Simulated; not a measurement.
RbCl:

```
Rb Cl
1.0
     3.93597    0.00000    0.00000
     0.00000    3.93597    0.00000
     0.00000    0.00000    3.93597
Rb Cl
1 1
Direct
  0.00000 0.00000 0.00000
  0.50000 0.50000 0.50000
```

Measurements of this composition are mostly on another form, of space group No. 225.

Base run:

- Program: an electronic-structure code
- Functional: HSE06 form with a typed share of exact exchange
- Potentials or basis: built-in PAW
- Cutoff: 420 eV (not typed: the program's choice for these potentials)
- k mesh: 4 × 4 × 4
- Occupations: fermi-dirac, width 0.05 eV
- Spin: no spin polarisation

Its results: band gap on the k mesh 6.33 eV, indirect (least direct gap 6.43 eV); pressure 0.5 GPa.

Problem. The run is repeated on the same cell with these changes: screening (1/å) from 0.2 to 0.3. What comes out?

Solution. Band gap on the k mesh 6.07 eV, indirect (least direct gap 6.16 eV); pressure 0.5 GPa.

Caveats: the PAW data sets come from PBE, with cores solved anew for the run's functional, which leaves a small shift of forces and pressure; the thresholds are loose for stress.

A k mesh can miss the band edges.

Run times: of two timed runs behind this (inputs of 2 atoms), the shorter needed 8.3 s of wall time and the longer 8.5 s, on 2 threads of Intel Xeon Platinum 8223CL (Skylake/Cascade Lake). The hosts were shared with other jobs. The program was a development build.
